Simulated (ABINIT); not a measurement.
Here is an ABINIT 10.8.3 (patched build) calculation.

File run.abi:

```
# Pseudopotentials
pp_dirpath "./"
pseudos "Pb.upf, Hf.upf, O.upf"

# Structure
acell 7.8527210061 7.8527210061 7.8527210061
rprim
     1.0000000000     0.0000000000     0.0000000000
     0.0000000000     1.0000000000     0.0000000000
     0.0000000000     0.0000000000     1.0000000000
ntypat 3
znucl 82 72 8
natom 5
typat 1 2 3 3 3
xred
     0.0000000000     0.0000000000     0.0000000000
     0.5000000000     0.5000000000     0.5000000000
     0.5000000000     0.5000000000     0.0000000000
     0.5000000000     0.0000000000     0.5000000000
     0.0000000000     0.5000000000     0.5000000000

# Plane-wave basis
ecut 979.609905 eV

# k points
kptopt 1
ngkpt 5 5 5
nshiftk 1
shiftk 0.0 0.0 0.0

# Exchange and correlation
ixc -116133

# Bands and occupations
nband 27
occopt 3
tsmear 0.00183747

# SCF cycle
nstep 100
tolvrs 1.0e-10

# Output
iomode 3
prtwf 0
prtden 0
prteig 0
prtebands 0
```

Potentials or basis: PseudoDojo NC SR PBEsol v0.4.1 standard.

Run with:

```console
$ abinit run.abi > log 2>&1
```

**Question.** Predict the pressure.

**Answer.** -6.6 GPa.

**Question.** Predict the band gap on the k mesh.

**Answer.** 2.85 eV, indirect (least direct gap 3.06 eV).

Caveat: the cutoff is short for stress, so the pressure is rough; spin-orbit coupling is left out, which as a rule narrows the gap of such compounds by several tenths of an eV; an odd mesh through Γ misses points on the zone boundary, where band edges often lie. Expect the measured gap to be larger: semilocal functionals such as PBEsol lack the derivative discontinuity.

Timing: the PBEsol single point behind this (5 atoms in its input) needed 35 s of wall time on one thread of AMD EPYC 9R45 (Zen 5). The host was shared, so the time is rough.
